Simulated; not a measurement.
This script for a comparison of functionals at one structure of Si, space group I4/mmm with the program, Python API holds a mistake.

Script `run_xc.py`:
```python
"""One structure of Si under several functionals."""

import dft as az
import numpy as np
from tabulate import tabulate

CUTOFF = 550
SMEARING = "fermi_dirac"
SIGMA = 0.1


def main() -> None:
    vectors = np.array([
        [-1.626915, 1.626915, 1.32033],
        [1.626915, -1.626915, 1.32033],
        [1.626915, 1.626915, -1.32033],
    ])
    si = az.Lattice.of(vectors).atom("Si", (0.0, 0.0, 0.0))

    setup = (
        si.calculation()
        .basis(CUTOFF)
        .kpoints(4, 4)
        .occupations(SMEARING, width=SIGMA)
        .forces()
        .stress()
    )

    rows = []
    for value in ["pbe", "r2scan", "lda"]:
        r = setup.functional(value).run(threads=1).report
        rows.append((value, r["free_energy_ev"] / len(r["lattice"]["sites"]), r["n_iterations"], sum(r["stress_gpa"][i][i] for i in range(3)) / 3, max(abs(f) for row in r["forces_ev_ang"] for f in row), r["n_kpoints"]))

    print(tabulate(rows, headers=["functional", "F/atom (eV)", "iterations", "P (GPa)", "max component (eV/A)", "k-points"], floatfmt=".4f", tablefmt="github"))


if __name__ == "__main__":
    main()
```

```console
$ python run_xc.py
Traceback (most recent call last):
  File "run_xc.py", line 38, in <module>
    main()
    ~~~~^^
  File "run_xc.py", line 23, in main
    .kpoints(4, 4)
     ~~~~~~~^^^^^^
  ...
dft.errors.InputError: .kpoints: what is read by position is the divisions, one whole number for all three axes or three, or the one word "gamma", got (4, 4). The rest is named: spacing=, density=, length=, shift= (mesh steps: half a step is 0.5), center=, and points= for k-points listed one by one  [kpoints.mp_grid.grid]
$ echo $?
1
```
(Library frames cut from the traceback.)

What is wrong, and how is it mended?

The fault: the mesh has two divisions, not one or three. Mended:

```diff
--- before
+++ after
@@ -7,2 +7,3 @@
 CUTOFF = 550
+MESH = (14, 14, 14)
 SMEARING = "fermi_dirac"
@@ -22,3 +23,3 @@
         .basis(CUTOFF)
-        .kpoints(4, 4)
+        .kpoints(*MESH)
         .occupations(SMEARING, width=SIGMA)
```

After the fix:

```console
$ python run_xc.py
| functional   |   F/atom (eV) |   iterations |   P (GPa) |   max component (eV/A) |   k-points |
|--------------|---------------|--------------|-----------|------------------------|------------|
| pbe          |     -635.3288 |            6 |    3.3962 |                 0.0000 |        244 |
| r2scan       |     -638.4008 |            6 |   -0.1943 |                 0.0000 |        244 |
| lda          |     -608.2591 |            6 |   -0.3193 |                 0.0000 |        244 |
```

What to keep in mind:
- Forces vanish by symmetry here and test nothing.
- Pressure is positive in compression.
- This isn't the structure that Si takes at ambient conditions.
- Total energies of different functionals can't be compared; pressures, moments and gaps at this one structure can.
- Finished in 6.4 s on 1 thread of Arm Neoverse V2, with other jobs on the host, peak memory 0.44 GiB.
